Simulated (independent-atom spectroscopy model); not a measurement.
# GeBi₂O₅: neutron scattering length density

Material: GeBi₂O₅, density 8.192 g/cm³ (from a cell in the Crystallography Open Database). Calculated from tabulated bound coherent scattering lengths (real part) and cross sections, with absorption scaled as 1/v; nuclear scattering only.

Wavelength 2.36 Å.

* Scattering length density: 4.69 × 10⁻⁶ Å⁻²
* Critical q: 0.0154 Å⁻¹
* Absorption coefficient: 0.0257 cm⁻¹
* Incoherent coefficient: 0.00170 cm⁻¹
* N × coherent cross section (no crystal structure): 0.414 cm⁻¹
* 1/e length, absorption and incoherent: 364 mm
* X-ray scattering length density at Cu Kα (rₑNΣf₁, Henke): 56.0 × 10⁻⁶ Å⁻²
